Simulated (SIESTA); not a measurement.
## PbI2 under changes of volume

One of the cells (41.788 Å³/atom); the others are scaled copies at fixed shape and fractional positions:

```xyz
3
Lattice="4.5550 0.0000 0.0000 -2.2775 3.9447 0.0000 0.0000 0.0000 6.9770" Properties=species:S:1:pos:R:3 pbc="T T T"
Pb    0.0000    0.0000    0.0000
I     2.2775    1.3149    5.1281
I     0.0000    2.6298    1.8489
```

```yaml
Program: SIESTA 5.4.2
Functional: LDA
Potentials_or_basis: PseudoDojo 0.4 standard (LDA files)
Basis: DZP (energy shift 0.003 Ry; two zetas on semicore shells)
Grid_cutoff: 500 Ry
Energy_shift: 0.003 Ry
k_mesh: 7 × 7 × 4
Occupations: fermi-dirac, width 0.05 eV
Spin: no spin polarisation
```

```tsv
volume (Å³/atom)	energy over the lowest point (meV/atom)	pressure (GPa)	gap on the mesh (eV)	largest force (eV/Å)
39.281	5.79	1.3	2.11	0.427
40.117	1.09	0.5	2.12	0.301
40.953	0.00	-0.1	2.14	0.185
41.788	2.14	-0.7	2.15	0.078
42.624	?	?	?	?
43.460	14.82	-1.7	2.17	0.113
44.296	24.79	-2.1	2.17	0.198
```

Q: What does the run at 42.624 Å³/atom give?

A: Energy over the lowest point 7.19 meV/atom; pressure -1.2 GPa; gap on the mesh 2.16 eV; largest force 0.021 eV/Å.

Worked out: A Birch-Murnaghan fit of order 3 (a polynomial in V^(-2/3)) to the other rows has its minimum at 40.80 Å³/atom with B0 = V·E''(V) = 31 GPa and B' = 4.4 at fixed shape and positions, which overstates the stiffness. It gives 7.18 meV/atom at 42.624 Å³/atom, against the run's 7.19, and -dE/dV = -1.2 GPa, against -1.2. A straight line through the other rows of the gap, of slope 0.53 eV per unit of ln V (its deformation potential), gives 2.16 eV, against the run's 2.16.

Energies are extrapolated to zero smearing.

Caveats: spin-orbit coupling is left out, which as a rule narrows the gap of such compounds by several tenths of an eV; an odd mesh through Γ misses points on the zone boundary, where band edges often lie; the basis of atomic orbitals isn't converged, which shifts pressures, moduli and gaps.

Run times: 7 timed runs behind this (LDA single point; inputs of 3 atoms) took 23 to 26 s of wall time each (median 24 s), on one thread of Arm Neoverse V1. Launch command of the longest: `siesta < PbI2.fdf > PbI2.out 2>&1`. The hosts were shared with other jobs, which can slow a run.
